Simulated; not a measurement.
**ZnCdS₂: consecutive steps of a trajectory**

All numbers below come from DFT PBE, scalar-relativistic, plane waves, PAW. Settings: plane waves to 420 eV, k-mesh 2×2×2 (shifted by 0.5, 0.5, 0.5 steps), Fermi–Dirac smearing 0.16 eV. The mesh is coarse. No spin polarisation.

16 atoms, starting at 1.06 times the perfect crystal's volume (space group P-4m2, the cell as given, not relaxed at this level); Langevin thermostat at 1800 K (friction 0.02 fs⁻¹), fixed cell; 26 steps of 6 fs. The run is short and not equilibrated. The time step is on the long side.

Positions in Å, velocities in 0.01 Å/fs, forces in eV/Å; dE is the potential energy from the first frame shown.

```xyz
16
Lattice="0.0000 -8.0638 0.0000 8.0638 0.0000 0.0000 -4.0319 4.0319 5.8313" Properties=species:S:1:pos:R:3:v100:R:3:forces:R:3 pbc="T T T" time_fs=108.00 dE_eV=0.0000 T_K=1380
Zn    0.1593   -3.8921    2.9808   -0.1718    0.2972    0.0875    0.0010   -0.7144   -0.1308
Zn   -0.3141    0.1103    3.4296   -0.4028   -0.1590   -0.0693   -0.1005   -2.2111   -2.3562
Zn    3.9070   -3.7956    3.0300   -0.6403    0.4827   -0.5986    1.9140   -1.8025    0.4098
Zn    3.8543    0.3730    3.0320   -0.0020    0.5243    1.1799   -0.5640   -1.3451   -1.2704
Cd    1.9932   -1.8823    0.3619   -0.0596   -0.1023   -0.0504    0.2699    0.2200   -0.5438
Cd    1.9617   -5.8964   -0.4057    0.9539   -0.0327   -0.1735   -0.2763   -0.4980    1.1017
Cd    6.0208   -1.9816    0.2568   -0.0781    0.0064    0.0068    0.5018   -0.2369   -0.0999
Cd    6.0543   -5.9126    0.1248   -0.7695    0.4460   -0.0242    0.6541    0.0579    1.0418
S     2.2088   -3.9042    1.7758    0.4918   -0.7494    0.6562   -2.1006   -1.2599   -1.5514
S     1.9136    0.2024    1.6334   -0.6237   -0.1095   -0.4354   -0.1986    0.7181    0.1958
S     6.1384   -4.0446    1.9332    0.3128   -0.2663    0.7729   -0.0309    0.2991   -0.6848
S     5.7869    0.1176    1.6614   -0.1469    0.6531    0.0375    0.9990   -0.3261    0.5221
S     0.1981   -2.0861    4.3897    0.1249   -0.1602    0.7621   -1.1841    0.7612   -0.6048
S     0.0457    1.8369    4.4751   -0.7431    0.3300    0.3443    0.2386    2.8188    1.2478
S     3.8046   -1.9720    4.1397    0.0140    0.0496    0.3618    0.7290    1.9706    1.3897
S     4.2863    2.0257    4.3177    0.5285    0.2804   -0.0776   -0.8522    1.5483    1.3334
16
Lattice="0.0000 -8.0638 0.0000 8.0638 0.0000 0.0000 -4.0319 4.0319 5.8313" Properties=species:S:1:pos:R:3:v100:R:3:forces:R:3 pbc="T T T" time_fs=114.00 dE_eV=0.4076 T_K=1541
Zn    0.1544   -3.8726    2.9860    0.0155    0.3493    0.0877    0.1223   -0.7723   -0.0776
Zn   -0.3359    0.1000    3.4241   -0.3176   -0.1457   -0.0963    0.0696   -1.3276   -1.9748
Zn    3.8796   -3.7505    2.9894   -0.2360    1.0288   -0.7285    2.7322   -1.5938    0.9950
Zn    3.8468    0.3974    3.0872   -0.2588    0.2638    0.6423   -0.7756   -1.8529   -1.6989
Cd    1.9745   -1.8910    0.3609   -0.5648   -0.1903    0.0239    0.2868    0.0116   -0.3647
Cd    2.0150   -5.9110   -0.4092    0.8091   -0.4571    0.0614   -0.8632   -0.5218    1.2036
Cd    6.0177   -1.9857    0.2595   -0.0260   -0.1379    0.0857    0.4558   -0.0770    0.0225
Cd    6.0143   -5.8768    0.1187   -0.5513    0.7465   -0.1707    1.1069    0.0837    1.2976
S     2.2262   -3.9460    1.8039    0.0041   -0.6341    0.2162   -3.0524   -1.1556   -2.2758
S     1.8762    0.1924    1.6060   -0.6077   -0.2144   -0.4480   -0.0377    0.8074    0.5329
S     6.1411   -4.0685    1.9828   -0.2304   -0.5129    0.8589   -0.1015    0.5173   -0.9062
S     5.7739    0.1707    1.6721   -0.2894    1.0819    0.3137    0.9888   -0.7079    0.4701
S     0.1959   -2.0911    4.4292   -0.1952   -0.0062    0.5068   -1.1513    0.7451   -1.1473
S     0.0022    1.8775    4.5118   -0.7013    0.9376    0.8364    0.2992    1.8807    0.7554
S     3.8061   -1.9719    4.1592    0.0443   -0.0360    0.2975    0.8315    2.1070    1.5102
S     4.3194    2.0419    4.2972    0.5711    0.2888   -0.5770   -0.9114    1.8562    1.6578
16
Lattice="0.0000 -8.0638 0.0000 8.0638 0.0000 0.0000 -4.0319 4.0319 5.8313" Properties=species:S:1:pos:R:3:v100:R:3:forces:R:3 pbc="T T T" time_fs=120.00 dE_eV=0.5959 T_K=1359
Zn    0.1509   -3.8517    2.9844   -0.1318    0.3426   -0.1395    0.1246   -0.8678   -0.0770
Zn   -0.3512    0.0815    3.4149   -0.1881   -0.4306   -0.1914    0.1720   -0.4107   -1.5691
Zn    3.8798   -3.6889    2.9530    0.2355    1.0273   -0.4896    2.5969   -1.5258    0.8957
Zn    3.8243    0.4158    3.1130   -0.4928    0.3447    0.2102   -0.8101   -2.0289   -1.8270
Cd    1.9525   -1.9035    0.3639   -0.1693   -0.2319    0.0753    0.2208   -0.1139   -0.3298
Cd    2.0624   -5.9365   -0.4063    0.7561   -0.3908    0.0377   -1.4629   -0.4840    1.3377
Cd    6.0175   -1.9895    0.2738    0.0169    0.0168    0.3932    0.3676    0.1195    0.0260
Cd    5.9900   -5.8290    0.1092   -0.2505    0.8482   -0.1443    1.3633    0.0341    1.3873
S     2.2186   -3.9850    1.7953   -0.2578   -0.6619   -0.4929   -3.0366   -1.0924   -2.1798
S     1.8345    0.1910    1.5632   -0.7741    0.1744   -0.9524    0.0484    0.8773    0.8204
S     6.1182   -4.0910    2.0094   -0.5192   -0.2136    0.0262    0.0379    0.7478   -0.9583
S     5.7685    0.2353    1.6852    0.1079    1.0418    0.1153    0.9563   -1.0506    0.3927
S     0.1877   -2.0877    4.4469   -0.0560    0.1154    0.0463   -0.8979    0.7016   -1.5473
S    -0.0429    1.9319    4.5505   -0.7878    0.7958    0.4050    0.4284    0.9745    0.2229
S     3.8069   -1.9532    4.1662   -0.0149    0.6684   -0.0557    0.8536    2.2147    1.5903
S     4.3314    2.0725    4.2694   -0.1770    0.7359   -0.3329   -0.9623    1.9047    1.8151
16
Lattice="0.0000 -8.0638 0.0000 8.0638 0.0000 0.0000 -4.0319 4.0319 5.8313" Properties=species:S:1:pos:R:3:v100:R:3:forces:R:3 pbc="T T T" time_fs=126.00 dE_eV=0.5294 T_K=1536
Zn    0.1591   -3.8244    2.9687    0.3969    0.5620   -0.3884   -0.0361   -0.9996   -0.1318
Zn   -0.3534    0.0540    3.3998    0.1141   -0.4548   -0.3025    0.1749    0.2861   -1.3062
Zn    3.8985   -3.6440    2.9233    0.3524    0.4737   -0.5154    1.7626   -1.4494    0.5508
Zn    3.7948    0.4344    3.1302   -0.4817    0.2778    0.3646   -0.6474   -1.9161   -1.7922
Cd    1.9424   -1.9166    0.3697   -0.1705   -0.2055    0.1171    0.0757   -0.1503   -0.3579
Cd    2.1055   -5.9652   -0.4004    0.6676   -0.5651    0.1594   -1.8895   -0.4185    1.4121
Cd    6.0131   -1.9900    0.2931   -0.1664   -0.0300    0.2465    0.2653    0.3374   -0.0690
Cd    5.9744   -5.7779    0.1013   -0.2654    0.8498   -0.1228    1.5464   -0.0684    1.2588
S     2.1938   -4.0277    1.7564   -0.5000   -0.7394   -0.7474   -2.3001   -0.8464   -1.5478
S     1.8012    0.2041    1.5099   -0.3320    0.2579   -0.8026    0.0943    0.8422    1.0497
S     6.0788   -4.0943    1.9856   -0.7627    0.1237   -0.8006    0.3916    0.9748   -0.7187
S     5.7776    0.3056    1.6838    0.1864    1.2753   -0.1560    0.8408   -1.3478    0.4302
S     0.1916   -2.0786    4.4430    0.2049    0.1814   -0.2019   -0.6848    0.6309   -1.8279
S    -0.0898    1.9738    4.5848   -0.7583    0.5472    0.6979    0.6347    0.3878   -0.2106
S     3.8194   -1.9077    4.1562    0.4232    0.8313   -0.2880    0.7613    2.0218    1.4673
S     4.3137    2.1253    4.2485   -0.4158    1.0060   -0.3659   -0.9898    1.7156    1.7931
16
Lattice="0.0000 -8.0638 0.0000 8.0638 0.0000 0.0000 -4.0319 4.0319 5.8313" Properties=species:S:1:pos:R:3:v100:R:3:forces:R:3 pbc="T T T" time_fs=132.00 dE_eV=0.3434 T_K=1895
Zn    0.1790   -3.7899    2.9436    0.2564    0.5823   -0.4503   -0.2672   -1.1296   -0.1904
Zn   -0.3352    0.0358    3.3769    0.4888   -0.1305   -0.4517    0.0820    0.7703   -1.1361
Zn    3.9231   -3.6180    2.8887    0.4241    0.4051   -0.6439    0.8133   -1.1685    0.4068
Zn    3.7619    0.4335    3.1491   -0.6032   -0.2879    0.2732   -0.3399   -1.4780   -1.6035
Cd    1.9441   -1.9320    0.3734    0.2212   -0.3080    0.0117   -0.1717   -0.1330   -0.2155
Cd    2.1344   -6.0080   -0.3855    0.2971   -0.8582    0.3347   -1.8525   -0.3044    1.2579
Cd    6.0038   -1.9779    0.3039   -0.1443    0.4391    0.1104    0.2281    0.5270   -0.1537
Cd    5.9646   -5.7266    0.0924   -0.0620    0.8569   -0.1793    1.5984   -0.2327    1.0249
S     2.1461   -4.0968    1.7099   -1.0062   -1.5218   -0.7398   -1.3434   -0.3677   -0.8612
S     1.7861    0.2313    1.4620   -0.1716    0.6231   -0.7758    0.1103    0.5459    1.2601
S     6.0390   -4.0873    1.9410   -0.5327    0.1284   -0.6531    0.7294    1.2034   -0.3646
S     5.8066    0.3706    1.6718    0.7632    0.8686   -0.2362    0.6733   -1.5730    0.5452
S     0.2090   -2.0641    4.4138    0.3696    0.2994   -0.7700   -0.7337    0.6209   -1.8197
S    -0.1394    2.0050    4.6329   -0.8675    0.4579    0.8626    0.9519    0.0024   -0.6711
S     3.8442   -1.8507    4.1645    0.3914    1.0146    0.5198    0.6162    1.4222    0.9828
S     4.2952    2.1771    4.2425   -0.2112    0.6830    0.1404   -1.0945    1.2949    1.5382
16
Lattice="0.0000 -8.0638 0.0000 8.0638 0.0000 0.0000 -4.0319 4.0319 5.8313" Properties=species:S:1:pos:R:3:v100:R:3:forces:R:3 pbc="T T T" time_fs=138.00 dE_eV=0.1660 T_K=1767
Zn    0.1996   -3.7616    2.9110    0.4230    0.3594   -0.6351   -0.4597   -1.1664   -0.1874
Zn   -0.3105    0.0319    3.3555    0.3287    0.0119   -0.2580   -0.0374    1.0520   -1.0452
Zn    3.9431   -3.6000    2.8611    0.2106    0.2041   -0.2794    0.0605   -0.9430    0.3662
Zn    3.7372    0.4222    3.1676   -0.2037   -0.0605    0.3573   -0.0123   -0.8231   -1.3452
Cd    1.9597   -1.9440    0.3676    0.2887   -0.0890   -0.1966   -0.4866   -0.0488    0.0878
Cd    2.1454   -6.0712   -0.3685    0.0795   -1.2422    0.2213   -1.4292   -0.0934    0.8368
Cd    5.9983   -1.9521    0.2970   -0.0380    0.4252   -0.3403    0.2565    0.6189   -0.1666
Cd    5.9667   -5.6794    0.0856    0.1288    0.7102   -0.0550    1.4807   -0.4870    0.7579
S     2.0827   -4.1818    1.6572   -1.0231   -1.2549   -0.9700   -0.4342    0.2460   -0.3304
S     1.7704    0.2730    1.4409   -0.3480    0.7093    0.0894    0.1599   -0.0594    1.4278
S     6.0155   -4.0852    1.9029   -0.2399   -0.0320   -0.5868    0.8681    1.4833   -0.0305
S     5.8592    0.4131    1.6674    0.9707    0.5437    0.0965    0.4596   -1.6382    0.6092
S     0.2368   -2.0422    4.3695    0.5352    0.4292   -0.6796   -0.9804    0.5925   -1.5392
S    -0.1720    2.0388    4.6684   -0.1885    0.6480    0.2890    1.2726   -0.2208   -1.0411
S     3.8654   -1.7888    4.1873    0.3055    0.9895    0.1896    0.5114    0.7586    0.4312
S     4.2688    2.2371    4.2558   -0.6782    1.2655    0.2701   -1.2294    0.7287    1.1688
16
Lattice="0.0000 -8.0638 0.0000 8.0638 0.0000 0.0000 -4.0319 4.0319 5.8313" Properties=species:S:1:pos:R:3:v100:R:3:forces:R:3 pbc="T T T" time_fs=144.00 dE_eV=0.0697 T_K=1284
Zn    0.2208   -3.7485    2.8729    0.2755    0.0813   -0.6303   -0.6479   -1.1019   -0.0621
Zn   -0.2914    0.0350    3.3426    0.3057    0.1014   -0.1711   -0.1103    1.2290   -1.0405
Zn    3.9585   -3.6016    2.8537    0.2831   -0.2513    0.0325   -0.3990   -0.8257    0.3528
Zn    3.7312    0.4063    3.1913    0.0122   -0.4385    0.4409    0.2166   -0.1745   -1.1578
Cd    1.9707   -1.9471    0.3599    0.0751   -0.0130   -0.0560   -0.6209    0.0219    0.2922
Cd    2.1476   -6.1406   -0.3739    0.0083   -1.0672   -0.4096   -0.9858    0.0785    0.4899
Cd    6.0017   -1.9344    0.2798    0.1499    0.1644   -0.2321    0.2768    0.6866   -0.1323
Cd    5.9751   -5.6406    0.0911    0.1449    0.5763    0.2298    1.2474   -0.7892    0.4485
S     2.0262   -4.2516    1.6171   -0.8039   -1.0308   -0.3527    0.2131    0.6861   -0.1747
S     1.7478    0.3083    1.4631   -0.3933    0.4259    0.6490    0.2676   -0.5406    1.4168
S     5.9993   -4.0764    1.8829   -0.2902    0.3418   -0.0605    0.9591    1.6879    0.1700
S     5.9065    0.4318    1.6738    0.5893    0.0851    0.1142    0.2630   -1.5739    0.5971
S     0.2695   -2.0164    4.3147    0.5423    0.4224   -1.1068   -1.1441    0.4836   -1.0814
S    -0.1756    2.0747    4.6767    0.0730    0.5397   -0.0231    1.3240   -0.3219   -1.1454
S     3.8801   -1.7490    4.2018    0.1758    0.3017    0.2729    0.4367    0.3541    0.1675
S     4.2394    2.3154    4.2763   -0.3102    1.2869    0.3849   -1.2963    0.1000    0.8595
```

Problem. What is the next frame? The thermostat's random kicks make it one of many possible.

Solution.
```xyz
16
Lattice="0.0000 -8.0638 0.0000 8.0638 0.0000 0.0000 -4.0319 4.0319 5.8313" Properties=species:S:1:pos:R:3:v100:R:3:forces:R:3 pbc="T T T" time_fs=150.00 dE_eV=-0.1241 T_K=1362
Zn    0.2331   -3.7493    2.8417    0.1261   -0.1043   -0.4032   -0.8331   -1.0392    0.0897
Zn   -0.2764    0.0461    3.3237    0.1913    0.2753   -0.4594   -0.1442    1.3749   -1.0614
Zn    3.9708   -3.6024    2.8584    0.1142    0.2248    0.1222   -0.6921   -0.8183    0.3134
Zn    3.7357    0.3750    3.1985    0.1428   -0.5837   -0.1973    0.3364    0.3643   -1.0203
Cd    1.9719   -1.9439    0.3501   -0.0324    0.1199   -0.2720   -0.5460    0.0136    0.2840
Cd    2.1418   -6.1912   -0.3980   -0.1936   -0.6182   -0.3964   -0.5597    0.1311    0.4045
Cd    6.0168   -1.9147    0.2699    0.3542    0.4919   -0.0981    0.2522    0.7089   -0.1522
Cd    5.9947   -5.6110    0.1013    0.4975    0.4030    0.1004    0.8195   -1.0452    0.0942
S     1.9863   -4.3100    1.6104   -0.4835   -0.8949    0.1135    0.6802    0.9407   -0.3302
S     1.7390    0.3297    1.5030    0.1138    0.2684    0.6644    0.4158   -0.7457    1.2180
S     5.9870   -4.0485    1.8769   -0.1168    0.5855   -0.1393    1.0124    1.6534    0.1653
S     5.9434    0.4281    1.6781    0.6238   -0.1905    0.0276    0.0656   -1.3652    0.5523
S     0.2885   -1.9860    4.2324    0.1038    0.5813   -1.5662   -0.9945    0.3865   -0.2805
S    -0.1568    2.0975    4.6606    0.5308    0.2209   -0.4995    1.0891   -0.3361   -0.9863
S     3.9046   -1.7441    4.2213    0.6274   -0.1456    0.3665    0.2808    0.2689    0.0531
S     4.1872    2.3878    4.3056   -1.4199    1.0742    0.5745   -1.1823   -0.4925    0.6565
```

Cost: 1 run of about 18 core-minutes (earlier runs that led there not counted), on Arm Neoverse N1 (shared hosts).